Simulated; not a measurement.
# TiO: levels along high-symmetry lines

```
Ti O
1.0
     0.00000    2.14650    2.14650
     2.14650    0.00000    2.14650
     2.14650    2.14650    0.00000
Ti O
1 1
Direct
  0.00000 0.00000 0.00000
  0.50000 0.50000 0.50000
```

Atoms are numbered in the order listed.

The cell is COD entry 1536851, as deposited and not checked against the literature; nothing was relaxed.

The calculation used DFT, PBE, all-electron LAPW, scalar-relativistic.

Settings: a Γ-centred 16×16×16 k mesh, Fermi–Dirac smearing of 0.08 eV, basis error target 0.5 meV/atom, no spin polarisation.

Points in fractions of the reciprocal vectors of this cell: Γ (0, 0, 0), X (0.5, 0, 0.5), U (0.625, 0.25, 0.625), K (0.375, 0.375, 0.75), L (0.5, 0.5, 0.5), W (0.5, 0.25, 0.75). The path joins them by straight lines in the order Γ–X–U–K–Γ–L–W–X; legs that retrace an earlier one aren't tabulated. Energies are in eV from the Fermi level.

(1) Metal or insulator at this level of theory?

(2) Tabulate bands 11 to 17, counted from the lowest band of the run, along the path.

Results:

(1) No gap opens: metallic or semimetallic.

(2) 
```json
{"k (1/Å)": "0.00", "point": "Γ", "band 11": "-5.63", "band 12": "-5.63", "band 13": "-5.63", "band 14": "-1.02", "band 15": "-1.02", "band 16": "-1.02", "band 17": "0.27"}
{"k (1/Å)": "0.21", "point": "", "band 11": "-6.17", "band 12": "-5.73", "band 13": "-5.73", "band 14": "-1.17", "band 15": "-0.78", "band 16": "-0.78", "band 17": "0.32"}
{"k (1/Å)": "0.42", "point": "", "band 11": "-7.20", "band 12": "-5.95", "band 13": "-5.95", "band 14": "-1.58", "band 15": "-0.17", "band 16": "-0.17", "band 17": "0.46"}
{"k (1/Å)": "0.63", "point": "", "band 11": "-8.05", "band 12": "-6.16", "band 13": "-6.16", "band 14": "-2.11", "band 15": "0.56", "band 16": "0.56", "band 17": "0.66"}
{"k (1/Å)": "0.84", "point": "", "band 11": "-8.47", "band 12": "-6.30", "band 13": "-6.30", "band 14": "-2.65", "band 15": "0.89", "band 16": "1.21", "band 17": "1.21"}
{"k (1/Å)": "1.05", "point": "", "band 11": "-8.45", "band 12": "-6.36", "band 13": "-6.36", "band 14": "-3.08", "band 15": "1.10", "band 16": "1.65", "band 17": "1.65"}
{"k (1/Å)": "1.25", "point": "", "band 11": "-8.22", "band 12": "-6.37", "band 13": "-6.37", "band 14": "-3.36", "band 15": "1.26", "band 16": "1.79", "band 17": "1.86"}
{"k (1/Å)": "1.46", "point": "X", "band 11": "-8.09", "band 12": "-6.37", "band 13": "-6.37", "band 14": "-3.46", "band 15": "1.31", "band 16": "1.75", "band 17": "1.92"}
{"k (1/Å)": "1.54", "point": "", "band 11": "-8.09", "band 12": "-6.43", "band 13": "-6.39", "band 14": "-3.40", "band 15": "1.35", "band 16": "1.76", "band 17": "1.90"}
{"k (1/Å)": "1.61", "point": "", "band 11": "-8.08", "band 12": "-6.58", "band 13": "-6.45", "band 14": "-3.24", "band 15": "1.45", "band 16": "1.79", "band 17": "1.86"}
{"k (1/Å)": "1.69", "point": "", "band 11": "-8.07", "band 12": "-6.81", "band 13": "-6.54", "band 14": "-2.99", "band 15": "1.61", "band 16": "1.79", "band 17": "1.83"}
{"k (1/Å)": "1.76", "point": "", "band 11": "-8.04", "band 12": "-7.08", "band 13": "-6.65", "band 14": "-2.68", "band 15": "1.69", "band 16": "1.79", "band 17": "1.82"}
{"k (1/Å)": "1.83", "point": "", "band 11": "-8.01", "band 12": "-7.36", "band 13": "-6.77", "band 14": "-2.34", "band 15": "1.57", "band 16": "1.71", "band 17": "1.94"}
{"k (1/Å)": "1.91", "point": "", "band 11": "-7.98", "band 12": "-7.65", "band 13": "-6.91", "band 14": "-1.96", "band 15": "1.44", "band 16": "1.62", "band 17": "1.98"}
{"k (1/Å)": "1.98", "point": "U", "band 11": "-7.93", "band 12": "-7.93", "band 13": "-7.04", "band 14": "-1.56", "band 15": "1.29", "band 16": "1.52", "band 17": "2.01"}
{"k (1/Å)": "2.11", "point": "", "band 11": "-8.09", "band 12": "-7.86", "band 13": "-7.14", "band 14": "-1.28", "band 15": "1.01", "band 16": "1.59", "band 17": "1.99"}
{"k (1/Å)": "2.24", "point": "", "band 11": "-8.20", "band 12": "-7.77", "band 13": "-7.28", "band 14": "-0.88", "band 15": "0.58", "band 16": "1.70", "band 17": "1.94"}
{"k (1/Å)": "2.37", "point": "", "band 11": "-8.26", "band 12": "-7.69", "band 13": "-7.41", "band 14": "-0.41", "band 15": "0.10", "band 16": "1.76", "band 17": "1.92"}
{"k (1/Å)": "2.49", "point": "", "band 11": "-8.26", "band 12": "-7.69", "band 13": "-7.41", "band 14": "-0.41", "band 15": "0.10", "band 16": "1.76", "band 17": "1.92"}
{"k (1/Å)": "2.62", "point": "", "band 11": "-8.20", "band 12": "-7.77", "band 13": "-7.28", "band 14": "-0.88", "band 15": "0.58", "band 16": "1.70", "band 17": "1.94"}
{"k (1/Å)": "2.75", "point": "", "band 11": "-8.09", "band 12": "-7.86", "band 13": "-7.14", "band 14": "-1.28", "band 15": "1.01", "band 16": "1.59", "band 17": "1.99"}
{"k (1/Å)": "2.88", "point": "K", "band 11": "-7.93", "band 12": "-7.93", "band 13": "-7.04", "band 14": "-1.56", "band 15": "1.29", "band 16": "1.52", "band 17": "2.01"}
{"k (1/Å)": "3.10", "point": "", "band 11": "-8.61", "band 12": "-7.73", "band 13": "-7.38", "band 14": "-0.33", "band 15": "0.77", "band 16": "1.13", "band 17": "1.97"}
{"k (1/Å)": "3.32", "point": "", "band 11": "-8.90", "band 12": "-7.52", "band 13": "-7.42", "band 14": "0.24", "band 15": "0.65", "band 16": "0.66", "band 17": "1.75"}
{"k (1/Å)": "3.54", "point": "", "band 11": "-8.71", "band 12": "-7.40", "band 13": "-7.00", "band 14": "-0.26", "band 15": "0.16", "band 16": "0.97", "band 17": "1.42"}
{"k (1/Å)": "3.76", "point": "", "band 11": "-8.06", "band 12": "-7.02", "band 13": "-6.53", "band 14": "-0.65", "band 15": "-0.31", "band 16": "0.61", "band 17": "0.97"}
{"k (1/Å)": "3.99", "point": "", "band 11": "-7.10", "band 12": "-6.46", "band 13": "-6.08", "band 14": "-0.89", "band 15": "-0.69", "band 16": "-0.13", "band 17": "0.63"}
{"k (1/Å)": "4.21", "point": "", "band 11": "-6.11", "band 12": "-5.89", "band 13": "-5.75", "band 14": "-1.00", "band 15": "-0.93", "band 16": "-0.76", "band 17": "0.40"}
{"k (1/Å)": "4.43", "point": "Γ", "band 11": "-5.63", "band 12": "-5.63", "band 13": "-5.63", "band 14": "-1.02", "band 15": "-1.02", "band 16": "-1.02", "band 17": "0.27"}
{"k (1/Å)": "4.61", "point": "", "band 11": "-5.93", "band 12": "-5.78", "band 13": "-5.78", "band 14": "-0.97", "band 15": "-0.92", "band 16": "-0.92", "band 17": "0.47"}
{"k (1/Å)": "4.79", "point": "", "band 11": "-6.67", "band 12": "-6.15", "band 13": "-6.15", "band 14": "-0.84", "band 15": "-0.65", "band 16": "-0.65", "band 17": "0.99"}
{"k (1/Å)": "4.97", "point": "", "band 11": "-7.56", "band 12": "-6.60", "band 13": "-6.60", "band 14": "-0.62", "band 15": "-0.26", "band 16": "-0.26", "band 17": "1.69"}
{"k (1/Å)": "5.15", "point": "", "band 11": "-8.41", "band 12": "-7.03", "band 13": "-7.03", "band 14": "-0.27", "band 15": "0.20", "band 16": "0.20", "band 17": "2.42"}
{"k (1/Å)": "5.34", "point": "", "band 11": "-9.12", "band 12": "-7.37", "band 13": "-7.37", "band 14": "0.17", "band 15": "0.64", "band 16": "0.64", "band 17": "3.08"}
{"k (1/Å)": "5.52", "point": "", "band 11": "-9.57", "band 12": "-7.59", "band 13": "-7.59", "band 14": "0.62", "band 15": "0.97", "band 16": "0.97", "band 17": "3.54"}
{"k (1/Å)": "5.70", "point": "L", "band 11": "-9.73", "band 12": "-7.67", "band 13": "-7.67", "band 14": "0.82", "band 15": "1.10", "band 16": "1.10", "band 17": "3.71"}
{"k (1/Å)": "5.85", "point": "", "band 11": "-9.66", "band 12": "-7.67", "band 13": "-7.64", "band 14": "0.78", "band 15": "0.95", "band 16": "1.11", "band 17": "3.39"}
{"k (1/Å)": "5.99", "point": "", "band 11": "-9.46", "band 12": "-7.67", "band 13": "-7.58", "band 14": "0.62", "band 15": "0.65", "band 16": "1.19", "band 17": "3.03"}
{"k (1/Å)": "6.14", "point": "", "band 11": "-9.15", "band 12": "-7.67", "band 13": "-7.50", "band 14": "0.28", "band 15": "0.42", "band 16": "1.34", "band 17": "2.66"}
{"k (1/Å)": "6.29", "point": "", "band 11": "-8.77", "band 12": "-7.67", "band 13": "-7.43", "band 14": "0.01", "band 15": "0.16", "band 16": "1.53", "band 17": "2.30"}
{"k (1/Å)": "6.44", "point": "", "band 11": "-8.37", "band 12": "-7.67", "band 13": "-7.42", "band 14": "-0.17", "band 15": "-0.07", "band 16": "1.72", "band 17": "1.98"}
{"k (1/Å)": "6.58", "point": "", "band 11": "-8.00", "band 12": "-7.67", "band 13": "-7.50", "band 14": "-0.26", "band 15": "-0.23", "band 16": "1.76", "band 17": "1.87"}
{"k (1/Å)": "6.73", "point": "W", "band 11": "-7.72", "band 12": "-7.67", "band 13": "-7.67", "band 14": "-0.29", "band 15": "-0.29", "band 16": "1.68", "band 17": "1.92"}
{"k (1/Å)": "6.84", "point": "", "band 11": "-7.81", "band 12": "-7.66", "band 13": "-7.51", "band 14": "-0.87", "band 15": "0.26", "band 16": "1.67", "band 17": "1.92"}
{"k (1/Å)": "6.94", "point": "", "band 11": "-7.91", "band 12": "-7.49", "band 13": "-7.32", "band 14": "-1.46", "band 15": "0.75", "band 16": "1.66", "band 17": "1.92"}
{"k (1/Å)": "7.05", "point": "", "band 11": "-7.98", "band 12": "-7.24", "band 13": "-7.09", "band 14": "-2.04", "band 15": "1.17", "band 16": "1.64", "band 17": "1.92"}
{"k (1/Å)": "7.15", "point": "", "band 11": "-8.04", "band 12": "-6.94", "band 13": "-6.85", "band 14": "-2.57", "band 15": "1.50", "band 16": "1.60", "band 17": "1.92"}
{"k (1/Å)": "7.25", "point": "", "band 11": "-8.07", "band 12": "-6.66", "band 13": "-6.62", "band 14": "-3.03", "band 15": "1.51", "band 16": "1.73", "band 17": "1.88"}
{"k (1/Å)": "7.36", "point": "", "band 11": "-8.09", "band 12": "-6.45", "band 13": "-6.44", "band 14": "-3.34", "band 15": "1.38", "band 16": "1.77", "band 17": "1.87"}
{"k (1/Å)": "7.46", "point": "X", "band 11": "-8.09", "band 12": "-6.37", "band 13": "-6.37", "band 14": "-3.46", "band 15": "1.31", "band 16": "1.75", "band 17": "1.92"}
```

The run behind this (2 atoms in its input) took 65 s (wall time) on one thread of Arm Neoverse N1. Command: `dft run input.yaml --threads 1 --pin off --max-ram 2048MiB --backend cpu --events-out ev --progress --plain --runs-dir out`. The host was shared, so the time is rough. The program was a development build.
